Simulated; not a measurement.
## NaHg2 under strains and displacements

Theory: DFT PBE, scalar-relativistic, plane waves, PAW.

Settings: cutoff 420 eV, Γ-centred mesh 12×12×14 on the computed 3-atom cell, Gaussian smearing of 0.10 eV; no spin polarisation.

Reference cell:

```xyz
3
Lattice="5.0290 0.0000 0.0000 -2.5145 4.3552 0.0000 0.0000 0.0000 3.2304" Properties=species:S:1:pos:R:3 pbc="T T T"
Na    0.0000    0.0000    0.0000
Hg    0.0000    2.9035    1.6152
Hg    2.5145    1.4517    1.6152
```

Each variant moves atoms of this cell by the vectors given, if any (Å), and then applies a symmetric strain (tensor components, Cartesian axes). The reference cell isn't relaxed at this level. Energies are per atom at zero smearing, counted from the lowest variant. Pressure is positive in compression.

1. strain (xx yy zz yz xz xy, %) -1.41 -1.41 4.59 0.00 0.00 0.00
2. strain (xx yy zz yz xz xy, %) 1.52 1.52 -1.48 0.00 0.00 0.00; moves: Hg2 (0.000, 0.000, -0.184); Hg3 (0.000, 0.000, 0.184)
3. strain (xx yy zz yz xz xy, %) -4.57 -4.57 -1.57 0.00 0.00 0.00
4. strain (xx yy zz yz xz xy, %) 1.64 1.64 -4.36 0.00 0.00 0.00
5. strain (xx yy zz yz xz xy, %) 0.39 0.39 1.89 0.00 0.00 0.00
6. strain (xx yy zz yz xz xy, %) 3.36 3.36 4.86 0.00 0.00 0.00

Order the variants by energy, lowest first.

6 (0.0 meV/atom), 5 (9.7 meV/atom), 2 (13.9 meV/atom), 4 (21.9 meV/atom), 1 (23.2 meV/atom), 3 (110.6 meV/atom).

Order them by pressure, highest first.

3 (9.17 GPa), 4 (2.83 GPa), 1 (2.81 GPa), 2 (2.04 GPa), 5 (1.97 GPa), 6 (-0.34 GPa).

Spin–orbit coupling is left out, which can shift energies with elements as heavy as these.

Cost: 6 timed runs behind this (PBE single point; inputs of 3 atoms) took 13 to 25 s of wall time each (median 16 s), on one thread (processor not recorded). The program was a development build.
